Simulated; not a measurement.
BaFeO3:

```
Ba Fe O
1.0
     4.02000    0.00000    0.00000
     0.00000    4.02000    0.00000
     0.00000    0.00000    4.02000
Ba Fe O
1 1 3
Direct
  0.00000 0.00000 0.00000
  0.50000 0.50000 0.50000
  0.50000 0.00000 0.50000
  0.00000 0.50000 0.50000
  0.50000 0.50000 0.00000
```

Base run:

| Property | Result |
| --- | --- |
| Program | unnamed code |
| Functional | PBEsol |
| Potentials or basis | built-in PAW |
| Cutoff | 420 eV (not typed: the program's choice for these potentials) |
| k mesh | 6 × 6 × 6 |
| Occupations | fermi-dirac, width 0.05 eV |
| Spin | collinear spin, ferromagnetic start |
| Starting moments | [0.0, 0.8, 0.0, 0.0, 0.0] μB |
| Fixed moment | 0.8 μB |

Its results: pressure -17.8 GPa; site moments Ba -0.00; Fe +0.78; O -0.01 μB.

Q: After a change of settings the same cell gave: pressure -14.9 GPa; site moments Ba +0.01; Fe +2.49; O +0.09 μB. Which change was it?
A. fixed moment from 0.8 μB to 2.2 μB; moments at the start from [0.0, 0.8, 0.0, 0.0, 0.0] to [0.0, 2.2, 0.0, 0.0, 0.0]
B. fixed moment from 0.8 μB to 3.8 μB; moments at the start from [0.0, 0.8, 0.0, 0.0, 0.0] to [0.0, 3.8, 0.0, 0.0, 0.0]
C. fixed moment from 0.8 μB to 4.5 μB; moments at the start from [0.0, 0.8, 0.0, 0.0, 0.0] to [0.0, 4.5, 0.0, 0.0, 0.0]
D. fixed moment from 0.8 μB to 3 μB; moments at the start from [0.0, 0.8, 0.0, 0.0, 0.0] to [0.0, 3.0, 0.0, 0.0, 0.0]

A: D.

Caveats: the total moment is fixed, so each spin has its own Fermi level; a cell with one magnetic atom can't hold antiferromagnetic order, which such compounds often take; the PAW data sets come from PBE, with cores solved anew for the run's functional, which leaves a small shift of forces and pressure; the thresholds are loose for stress.

Timing: 7 timed runs behind this (PBEsol single point; inputs of 5 atoms) took 1.1 to 1.7 s of wall time each (median 1.4 s), on 2 threads of AMD EPYC 9R45 (Zen 5). Launch command: `dft run input.yaml --threads 2 --pin off --max-ram 5632MiB --backend cpu --events-out ev --progress --plain --runs-dir out`. The hosts were shared with other jobs. The program was a development build.
